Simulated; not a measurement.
Method: DFT PBEsol, scalar-relativistic, plane waves, PAW. All cells share a 420 eV cutoff and Γ-centred k meshes spaced at most 0.3 Å⁻¹ (0.19 for metals, 2π included).

Temperature and zero-point effects are left out. The comparison covers the computed candidates alone. The k mesh leaves about 4 meV/atom of noise in metals. No run is spin-polarised.

14 distinct structures were compared, and 3 of them are shown here.

Problem. Which of these relaxed structures of Sr is the lowest in energy?
A.

```cif
data_structure
_symmetry_space_group_name_H-M 'P6_3/mmc'
_symmetry_Int_Tables_number 194
_cell_length_a 4.1933
_cell_length_b 4.1933
_cell_length_c 6.8783
_cell_angle_alpha 90.000
_cell_angle_beta 90.000
_cell_angle_gamma 120.000
_cell_volume 104.74
loop_
_atom_site_label
_atom_site_type_symbol
_atom_site_symmetry_multiplicity
_atom_site_Wyckoff_symbol
_atom_site_fract_x
_atom_site_fract_y
_atom_site_fract_z
_atom_site_occupancy
Sr1 Sr 2 c 0.33333 0.66667 0.25000 1
```

B.

```cif
data_structure
_symmetry_space_group_name_H-M 'I4/mcm'
_symmetry_Int_Tables_number 140
_cell_length_a 7.9662
_cell_length_b 7.9662
_cell_length_c 7.0299
_cell_angle_alpha 90.000
_cell_angle_beta 90.000
_cell_angle_gamma 90.000
_cell_volume 446.12
loop_
_atom_site_label
_atom_site_type_symbol
_atom_site_symmetry_multiplicity
_atom_site_Wyckoff_symbol
_atom_site_fract_x
_atom_site_fract_y
_atom_site_fract_z
_atom_site_occupancy
Sr1 Sr 8 h 0.67098 0.17098 0.00000 1
```

C.

```cif
data_structure
_symmetry_space_group_name_H-M 'Pm-3n'
_symmetry_Int_Tables_number 223
_cell_length_a 7.4858
_cell_length_b 7.4858
_cell_length_c 7.4858
_cell_angle_alpha 90.000
_cell_angle_beta 90.000
_cell_angle_gamma 90.000
_cell_volume 419.48
loop_
_atom_site_label
_atom_site_type_symbol
_atom_site_symmetry_multiplicity
_atom_site_Wyckoff_symbol
_atom_site_fract_x
_atom_site_fract_y
_atom_site_fract_z
_atom_site_occupancy
Sr1 Sr 2 a 0.50000 0.50000 0.50000 1
Sr2 Sr 6 c 0.25000 0.00000 0.50000 1
```

Solution. A. The P6_3/mmc (No. 194) one; the nearest of the others lies 28 meV/atom higher.

Time and hardware: 30 of the runs behind this (PBEsol cell relaxation) needed 1.5 s to 13 min of wall time each (median 31 s), on 1 to 4 threads of various Arm Neoverse and Intel Xeon processors (where recorded). Some hosts were shared, so the times are rough. The program was a development build.
